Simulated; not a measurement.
The system is Br.

```
Br
1.0
     3.36325   -2.32255    0.00000
     3.36325    2.32255    0.00000
     0.00000    0.00000    8.70230
Br
4
Direct
  0.36510 0.63490 0.39010
  0.13490 0.86510 0.89010
  0.63490 0.36510 0.60990
  0.86510 0.13490 0.10990
```

Base run:

| Property | Result |
| --- | --- |
| Program | unnamed code |
| Functional | PBEsol |
| Potentials or basis | all-electron LAPW, scalar-relativistic |
| Cutoff | 319 eV (chosen from the basis error) |
| Basis error allowed | 0.002 eV/atom |
| k mesh | 7 × 7 × 3 |
| Occupations | fermi-dirac, width 0.05 eV |
| Spin | no spin polarisation |

Its results: band gap on the k mesh 1.85 eV, indirect (least direct gap 1.86 eV); pressure 0.1 GPa; largest force 0.722 eV/Å.

Q: After a change of settings the same cell gave: band gap on the k mesh 1.91 eV, indirect (least direct gap 1.93 eV); pressure 1.8 GPa; largest force 0.868 eV/Å. Which change was it?
A. functional from PBEsol to LDA
B. functional from PBEsol to r2SCAN
C. functional from PBEsol to PBE

A: C.

PBE binds less tightly than PBEsol, so the same cell stands under more pressure.

Wall time of the runs with 4 atoms in the input: LDA band structure, 51 s; PBE band structure, 52 s; PBEsol band structure, 53 s; r2SCAN band structure, 55 s. They ran on 2 threads of Arm Neoverse V2. This isn't a like-for-like benchmark. The hosts were shared, so the times are rough. The program was a development build.
